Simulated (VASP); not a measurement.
Cu2S:

```
Cu S
1.0
     0.00000    2.77648    2.77648
     2.77648    0.00000    2.77648
     2.77648    2.77648    0.00000
Cu S
2 1
Direct
  0.25000 0.25000 0.25000
  0.75000 0.75000 0.75000
  0.00000 0.00000 0.00000
```

The cell comes from a database or a generator and needn't be the stable form of this composition.

| Quantity | Value |
| --- | --- |
| Program | VASP 6.6.1 |
| Task | single point |
| Functional | PBE |
| Potentials or basis | VASP PAW PBE potentials, release 64 (Cu, S) |
| Cutoff | 520 eV |
| k mesh | 8 × 8 × 8 |
| Occupations | fermi-dirac, width 0.05 eV |
| Spin | no spin polarisation |

On this cell: pressure 1.5 GPa; largest force zero by symmetry; band gap on the k mesh none (metal or under the smearing width).

The same run follows on a disturbed copy (atoms moved at random, drawn with an rms of 0.05 Å):

```
Cu S
1.0
     0.00000    2.77648    2.77648
     2.77648    0.00000    2.77648
     2.77648    2.77648    0.00000
Cu S
2 1
Direct
  0.23940 0.24252 0.26312
  0.74877 0.74717 0.74518
  0.99182 0.00534 0.00181
```

Problem. What changes?

Solution. The energy (extrapolated to zero smearing) moves by +0.8 meV/atom; pressure 1.6 GPa; largest force 0.092 eV/Å; band gap on the k mesh none (metal or under the smearing width).

Forces on the atoms (eV/Å):
```
Cu  -0.065 -0.034  0.056
Cu   0.054  0.033 -0.056
S    0.011  0.001  0.000
```

Stress tensor (GPa, compression positive):
```
 1.65  0.43 -0.24
 0.43  1.64 -0.48
-0.24 -0.48  1.65
```

Caveats: the run has no spin polarisation.

Timing: of two timed runs behind this (PBE single point; inputs of 3 atoms), the shorter took 20 s of wall time and the longer 2.8 min, on one MPI rank of Intel Xeon Platinum 8559C (Emerald Rapids). Launch command: `mpirun -np 1 vasp_std > vasp.out`. The hosts were shared, so the times are rough.
